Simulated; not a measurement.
HfB: strain energy, fitted

HfB, Fm-3m, a = 4.834 Å. The structure is a COD entry; whether it is the stable form wasn't checked. The program: PBE, PAW, 420 eV, Γ-centred 12×12×10 mesh on 4 atoms, Gaussian smearing 0.10 eV; no spin polarisation. Series: shear of c along a, cell held, atoms fixed by symmetry; x is the strain in per cent (engineering shear). The axes a, b, c are those of the computed cell (3.418, 3.418, 4.834 Å), along [1 1 0], [-1 1 0], [0 0 1] of the cell named above. y is the free energy over the unstrained cell, V0 = 14.118 Å³/atom. Symmetry makes y even in x.

```
x (%) y (meV/atom)
  0.0          0.00
  1.5          0.57
  3.0             ?
  4.5          5.11
  6.0          9.06
  9.0         20.21
```

Task: Fit y = c2 x² + c4 x⁴ to the other rows, turn c2 into a modulus, and predict the missing energy.

Result: Least squares on the rows shown. y = 0.25336 x² − 4.7534×10⁻⁵ x⁴. In eV per unit strain² c2 is 2.534; this is the shear stiffness (E = ½ C V0 γ²): 2 × 2.534 × 160.2 / (14.118) = 57 GPa. At x = 3.0 the fit asked for gives 2.28 meV/atom. The run gave 2.28 meV/atom, the same to the digits shown.

Spin–orbit coupling is left out, which can shift energies with elements as heavy as these.

Run times: 6 of the runs behind this (PBE single point; inputs of 4 atoms) took 18 to 52 s of wall time each (median 46 s), on one thread (processor not recorded). The program was a development build.
